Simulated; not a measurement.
# YSF: the cell at several levels of theory

An exercise on one series of results from a longer session: the logs are not shown, and one member is left open.

The runs shown are made with an electronic-structure code. PAW datasets, plane waves, zero pressure. The values are computed, spin-unpolarised, and not measurements.

## The structure to begin with

The symmetry is P4/nmm (No. 129, tetragonal); a = 3.773 Å, c = 6.827 Å in the conventional setting, 16.20 Å³ an atom. Near Y stand 4 F at 2.44 Å and 5 S at 2.81–2.86 Å; near S stand 5 Y at 2.81–2.86 Å and 4 F at 3.07 Å; near F stand 4 Y at 2.44 Å and 4 F at 2.67 Å and 4 S at 3.07 Å.

As a file:

```cif
data_structure
_symmetry_space_group_name_H-M 'P4/nmm:1'
_symmetry_Int_Tables_number 129
_cell_length_a 3.7730
_cell_length_b 3.7730
_cell_length_c 6.8267
_cell_angle_alpha 90.000
_cell_angle_beta 90.000
_cell_angle_gamma 90.000
_cell_volume 97.18
loop_
_atom_site_label
_atom_site_type_symbol
_atom_site_symmetry_multiplicity
_atom_site_Wyckoff_symbol
_atom_site_fract_x
_atom_site_fract_y
_atom_site_fract_z
_atom_site_occupancy
Y1 Y 2 c 0.00000 0.50000 0.22723 1
S1 S 2 c 0.00000 0.50000 0.64557 1
F1 F 2 a 0.00000 0.00000 0.00000 1
```

The first run:

The input, input.yaml:

```yaml
crystal:
  lattice:
    - [3.77298504, 0.0, 0.0]
    - [0.0, 3.77298504, 0.0]
    - [0.0, 0.0, 6.82666712]
  atoms:
    - { symbol: "Y", position: [0.0, 0.5, 0.22722802] }
    - { symbol: "Y", position: [0.5, 0.0, 0.77277198] }
    - { symbol: S, position: [0.0, 0.5, 0.64556719] }
    - { symbol: S, position: [0.5, 0.0, 0.35443281] }
    - { symbol: F, position: [0.0, 0.0, 0.0] }
    - { symbol: F, position: [0.5, 0.5, 0.0] }
kpoints:
  mp_grid: { grid: [6, 6, 4] }
hamiltonian:
  xc: pbe
scf:
  occupations: { method: fermi_dirac, width: 0.02 }
relax:
  f_tol: 0.005
  cell: {}
```

Started as:

```
$ dft run input.yaml --threads 4 --pin off --max-ram 5529MiB --backend cpu --events-out ev --progress --plain --runs-dir out
```

Among the steps run: Relaxation with PBE; r2SCAN: cell and atoms; Relaxing with PBEsol; Relaxation with LDA.

One table of the session follows, with a row left open; its other results are not shown here.

| level | a (Å) | c (Å) | volume (Å³/atom) |
| --- | --- | --- | --- |
| PBE | 3.788 | 6.870 | 16.428 |
| r2SCAN | 3.777 | 6.820 | 16.216 |
| PBEsol | ? | ? | ? |
| LDA | 3.700 | 6.699 | 15.287 |

Q: Estimate the row for PBEsol from the others.

The run gave: a (Å): 3.736; c (Å): 6.772; volume (Å³/atom): 15.753. In the column «a (Å)» it lies between LDA (3.700) and r2SCAN (3.777).

What this shows: From the start to the first minimum the volume moved by +1.4 %. LDA gives the smallest cell and PBE the largest; they differ by 7.5 % in volume, a mean of 2.4 % in length.

Wall-clock times with 6 atoms in the input: PBE relaxation, 7.3 s; LDA relaxation, 9.4 s; PBEsol relaxation, 12 s; r2SCAN relaxation, 15 s. They ran on 4 threads of Arm Neoverse V2. This isn't a like-for-like benchmark. The hosts were shared, so the times are rough. The program was a development build.
